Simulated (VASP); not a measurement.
# CrO₂: magnetic anisotropy

CrO₂, sheet, 3 atoms in the cell. PBE, DFT+U, spin-orbit coupling, magnetic anisotropy; PAW potentials O, Cr_pv (PBE set).

Method: fixed density (force theorem); Directions run: 4; U: 4 eV on Cr d; LDAUTYPE: 2.

## Input

INCAR.step1:
```
SYSTEM = CrO2
PREC     = Accurate       ! precision mode
ENCUT    = 450            ! plane-wave cutoff, eV
EDIFF    = 1E-8           ! SCF threshold, eV
NELM     = 200            ! most SCF steps
ALGO     = Normal         ! electronic algorithm
ISMEAR   = 0              ! smearing method
SIGMA    = 0.05           ! smearing width, eV
LREAL    = .FALSE.        ! projectors in reciprocal space
LASPH    = .TRUE.         ! aspherical terms in the spheres
LMAXMIX  = 4              ! l up to which the mixer works
LORBIT   = 11             ! projections on sites
LWAVE    = .FALSE.        ! write WAVECAR
LCHARG   = .TRUE.         ! write CHGCAR
GGA      = PE             ! functional
GGA_COMPAT= .FALSE.      
ISYM     = 2            
LDAU     = .TRUE.         ! DFT+U
LDAUTYPE = 2            
LDAUL    = -1 2           ! shell
LDAUU    = 0 4            ! U, eV
LDAUJ    = 0 0          
LDAUPRINT= 1            
ISPIN    = 2              ! spin polarisation
MAGMOM   = 0 0 4          ! initial moments
NBANDS   = 21             ! bands
```

INCAR.step2, as INCAR.step1 but for:
```
- LCHARG = .TRUE.
- ISPIN = 2
- MAGMOM = 0 0 4
- NBANDS = 21
+ LCHARG = .FALSE.
+ LSORBIT = .TRUE.
+ LORBMOM = .TRUE.
+ MAGMOM = 0 0 0 0 0 0 0 0 4
+ SAXIS = 0 0 1
+ ICHARG = 11
+ NBANDS = 42
```

INCAR.step3, as INCAR.step2 but for:
```
- SAXIS = 0 0 1
+ SAXIS = 0.5 0 0.866
```

INCAR.step4 to INCAR.step5 change the same tag again: SAXIS = 0.866 0 0.5, 1 0 0.

KPOINTS:
```
k-points
0
Gamma
  9 9 1
```

POSCAR:
```
CrO2
1.0
    2.9799359938      0.0000000000      0.0000000000
    1.4899679969      2.5807002723      0.0000000000
    0.0000000000      0.0000000000     17.8465655097
O Cr
2 1
Direct
    0.0000000000      0.0000000000      0.5517344782
    0.3333333333      0.3333333333      0.4482655218
    0.6666666667      0.6666666667      0.5000000000
```

Commands (each step's output is kept before the next begins):
```
cat potpaw_PBE.64/O/POTCAR potpaw_PBE.64/Cr_pv/POTCAR > POTCAR
cp INCAR.step1 INCAR
mpirun -np 4 vasp_std > vasp.out
cp INCAR.step2 INCAR
mpirun -np 4 vasp_ncl > vasp.out
cp INCAR.step3 INCAR
mpirun -np 4 vasp_ncl > vasp.out
cp INCAR.step4 INCAR
mpirun -np 4 vasp_ncl > vasp.out
cp INCAR.step5 INCAR
mpirun -np 4 vasp_ncl > vasp.out
```

## Result

- Largest energy difference between the axes (meV per magnetic atom): 0.17
- Spin moment (muB per cell): 2.00

Energy by direction of the moments:

| Axis (Cartesian) | Energy (meV per magnetic atom) | Orbital moments (muB) |
|---|---|---|
| 0.00 0.00 1.00 | 0.000 | 0.000 0.000 -0.020 |
| 0.50 0.00 0.87 | -0.045 | -0.001 -0.001 -0.024 |
| 0.87 0.00 0.50 | -0.131 | -0.002 -0.002 -0.034 |
| 1.00 0.00 0.00 | -0.173 | -0.003 -0.003 -0.038 |

DFT+U with 4 eV on Cr d.

Limits: The mesh and smearing weren't varied, so small differences aren't settled; the dipole interaction of the moments (shape anisotropy) isn't included; these are results with U (4 eV on Cr d).

VASP 6.6.1 took 217 s on 4 cores (AMD EPYC 9R45 (Zen 5)), a shared host.
